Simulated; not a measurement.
## Gradients and hyperfine constants around a point defect in AlN with Fe replacing Al

Defect: Fe replacing Al, neutral cell, 48 atoms; a supercell of AlN (wurtzite type, P6_3mc) built from a COD entry, with the ions relaxed around the defect (PBE).

```
Fe Al N
1.0
     9.33900    0.00000    0.00000
    -3.11300    5.39187    0.00000
     0.00000    0.00000    9.96200
Fe Al N
1 23 24
Cartesian
  -0.0028 1.7965 -0.0014
  -0.0001 1.7974 4.9654
  -1.5618 4.4902 -0.0003
  -1.5584 4.4919 4.9769
  3.1184 1.7976 -0.0022
  3.1160 1.7979 4.9772
  1.5660 4.5020 -0.0040
  1.5600 4.4964 4.9774
  6.2208 1.8025 -0.0018
  6.2231 1.7988 4.9767
  4.6664 4.4826 -0.0032
  4.6686 4.4893 4.9767
  1.5666 0.8940 2.4959
  1.5578 0.8976 7.4527
  0.0022 3.6061 2.4949
  0.0006 3.5971 7.4532
  4.6705 0.9000 2.4860
  4.6699 0.9000 7.4702
  3.1113 3.5928 2.4865
  3.1137 3.5940 7.4676
  7.7716 0.8916 2.4955
  7.7800 0.8973 7.4510
  6.2262 3.5951 2.4874
  6.2254 3.5939 7.4654
  -0.0007 1.7967 1.9631
  -0.0004 1.7976 6.8710
  -1.5559 4.4935 1.8995
  -1.5608 4.4905 6.8733
  3.1133 1.7964 1.8988
  3.1157 1.7989 6.8758
  1.5577 4.4950 1.8977
  1.5610 4.4959 6.8771
  6.2266 1.7986 1.8988
  6.2231 1.7998 6.8750
  4.6685 4.4913 1.8980
  4.6701 4.4892 6.8757
  1.5615 0.8962 4.3949
  1.6000 0.8742 9.3476
  0.0015 3.6007 4.3946
  0.0040 3.6473 9.3483
  4.6702 0.8997 4.3857
  4.6733 0.9064 9.3714
  3.1124 3.5936 4.3864
  3.1107 3.5882 9.3696
  7.7768 0.8948 4.3954
  7.7319 0.8679 9.3465
  6.2257 3.5947 4.3859
  6.2259 3.5954 9.3686
```

Atoms are numbered from 1 in the order listed; like atoms form one site, named after its first atom.

The defect sits at fractional position (0.1108, 0.3332, 0.9999).

The numbers come from a DFT calculation (PBE, plane waves and PAW, scalar-relativistic, collinear spin, 420 eV cutoff, Γ-centred 3×4×2 k-points, Fermi–Dirac smearing 0.01 eV). Start moments as typed (μB): 5 on each Fe, none on the rest. The program fits them to the shells of the files, so those used differ somewhat.

C_Q = eQV_zz/h, which is 24.18 MHz for Q = 1 b and V_zz = 10²¹ V/m²; η = (V_xx − V_yy)/V_zz.

Moments used: Q(14N) = 20.44 mb; Q(27Al) = 146.6 mb. A dash for C_Q marks nuclei without such a moment.

A_iso = (2μ₀/3) g_e μB g_N μN ρ_s(0)/(2S h), the Fermi-contact part, from the all-electron spin density at the nucleus; none is given for heavy atoms that carry spin.

The last gradient column comes from a run on the pure host: its own cell of 4 atoms at the same lattice, PBE, 12×12×7 k-points, ions relaxed with PBE. Small differences can come from the two k-meshes. Its pressure is 4 GPa.

Question: What gradients do the nuclei at and around the defect feel?

Answer: The cell carries 5 unpaired electrons (S = 5/2).

```tsv
site	atoms alike	distance (Å)	to the next image (Å)	V_zz (10²¹ V/m²)	η	C_Q (MHz)	V_zz (η) in the pure host	m (μB)	A_iso (MHz)
Fe	1	0.00	6.23	1.06	0.05	–	Al 0.48 (0.00)	3.41	-12.9 (57Fe)
N38	1	1.95	4.76	0.46	0.34	0.228	-0.017 (0.00)	0.15	3.8 (14N)
N40	1	1.95	4.76	0.46	0.25	0.229	-0.017 (0.00)	0.15	3.7 (14N)
N46	1	1.95	6.45	0.51	0.26	0.251	-0.017 (0.00)	0.14	3.3 (14N)
N25	1	1.96	6.53	0.50	0.06	0.249	-0.017 (0.00)	0.14	3.6 (14N)
Al21	1	3.08	6.94	0.54	0.15	1.93	0.48 (0.00)	0.00	2.5 (27Al)
Al8	1	5.88	5.88	0.44	0.06	1.55	0.48 (0.00)	0.00	0.3 (27Al)
N41	1	6.47	6.47	0.034	0.41	0.017	-0.017 (0.00)	0.00	0.0 (14N)
```

The nearest sites are listed, then the nearest (where missing) and the farthest of each element: 8 of 46 sites, with |V_zz| up to 0.72 on the others.

Against the pure host, among the host's own atoms, the gradient tensor moves most on N25 at 1.96 Å, by 0.52 along its most changed direction (V_zz from -0.017 to 0.50); on N41, the farthest listed (6.47 Å), it moves by 0.03.

The impurity has 4 N at 1.95–1.96 Å; also 1 N at 3.09 Å. Its isomer shift, from the density at the nucleus and a line fitted to measured compounds (rms miss 0.11 mm/s), is 0.06 mm/s against α-Fe, with ΔE_Q = 0.18 mm/s.

The defect repeats with the cell of 48 atoms, so it feels its images. Al8 and N41 lie about as near to a second image as to the first, so V_zz and η there (zeros too) aren't those beside a lone defect. The shape of the repeated cell lowers the symmetry of the defect's site from 3m to 1, so η and the spread among like neighbours partly reflect the cell. With these PAW files V_zz is typically within 2 to 3 % of all-electron values, but misses above 10 % occur on Fe. Semilocal functionals spread defect spins too far and underestimate core polarisation. Measured constants also hold orbital terms, which on transition-metal ions can be as large as the contact part and opposite in sign.

Of two timed runs behind this (inputs of 4 to 48 atoms), the shorter took 25 s of wall time and the longer 4.9 min, on 1 to 4 threads of Arm Neoverse N1 or Arm Neoverse V2. Launch command of the longer: `dft run input.yaml --threads 4 --pin off --max-ram 8192MiB --backend cpu --events-out ev --progress --plain --runs-dir out`. The machines were shared, so the times are rough. The program was a development build.
